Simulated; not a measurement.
Property card for TiH2

Computed with an electronic-structure code, DFT PBE, scalar-relativistic, plane waves, PAW.

Settings: cutoff 420 eV, Γ-centred mesh 16×16×16 on the computed 3-atom cell, Gaussian smearing of 0.10 eV; no spin polarisation.

The structure is relaxed at this level of theory with its symmetry kept. Whether it is the stable form of this composition wasn't checked.

```
Ti H
1.0
     0.00000    2.21137    2.21137
     2.21137    0.00000    2.21137
     2.21137    2.21137    0.00000
Ti H
1 2
Direct
  0.00000 0.00000 0.00000
  0.25000 0.25000 0.25000
  0.75000 0.75000 0.75000
```

Problem. Formation energy from the elements' standard states (uncorrected)?

Solution. -0.492 eV/atom.

Problem. Density of states at the Fermi level?

Solution. 2.57 states/eV per cell.

Problem. Löwdin character within 0.5 eV of the Fermi level?

Solution. Ti 3d 98 %.

Problem. Bader charges (e)?

Solution. Ti (1 in the cell) 1.40, H (2 in the cell) -0.70.

Time and hardware: 3 timed runs behind this (inputs of 2 to 3 atoms) took 4.1 to 21 s of wall time each, on 1 to 4 threads of Arm Neoverse V1 (where recorded). Of these: PBE single point, 21 s on one thread. Some hosts were shared, and the program was a development build.
